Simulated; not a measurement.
Crystal: NbB2.

```xyz
3
Lattice="3.0860 0.0000 0.0000 -1.5430 2.6726 0.0000 0.0000 0.0000 3.3060" Properties=species:S:1:pos:R:3 pbc="T T T"
Nb    0.0000    0.0000    0.0000
B     1.5430    0.8909    1.6530
B     0.0000    1.7817    1.6530
```

| Quantity | Value |
| --- | --- |
| Program | unnamed code |
| Task | relaxation of cell and atoms |
| Functional | r2SCAN |
| Potentials or basis | built-in PAW |
| Cutoff | 500 eV (not typed: the program's choice for these potentials) |
| k mesh | 10 × 10 × 8 |
| Occupations | fermi-dirac, width 0.05 eV |
| Spin | no spin polarisation |

At the start: volume 9.09 Å³/atom.

Problem. How do energy, volume and symmetry change on relaxing?

Solution. It ends after 5 steps and the volume is 9.23 Å³/atom (+1.6 %); space group P6/mmm (No. 191, to 0.05 Å).

Step by step:
```csv
step,energy change (eV),largest force (eV/Å),volume (Å³)
1,0.0000,0.0000,27.27
2,-0.0057,0.0000,27.77
3,-0.0061,0.0000,27.70
4,-0.0061,0.0000,27.70
5,-0.0063,0.0000,27.70
```

Final structure:
```
Nb B
1.0
     3.10155    0.00000    0.00000
    -1.55077    2.68602    0.00000
     0.00000    0.00000    3.32448
Nb B
1 2
Direct
  0.00000 0.00000 0.00000
  0.66667 0.33333 0.50000
  0.33333 0.66667 0.50000
```

Caveat: the plane-wave basis is chosen anew once the cell has moved, so the energies of steps on either side of that aren't comparable; the PAW data sets come from PBE, with cores solved anew for the run's functional, which leaves a small shift of forces and pressure.

The r2SCAN cell relaxation behind this (3 atoms in its input) took 11 s (wall time) on 2 threads of Arm Neoverse V1, with a peak memory of 0.39 GiB. Launch command: `dft run input.yaml --threads 2 --pin off --max-ram 5632MiB --backend cpu --events-out ev --progress --plain --runs-dir out`. The host was shared, and the program was a development build.
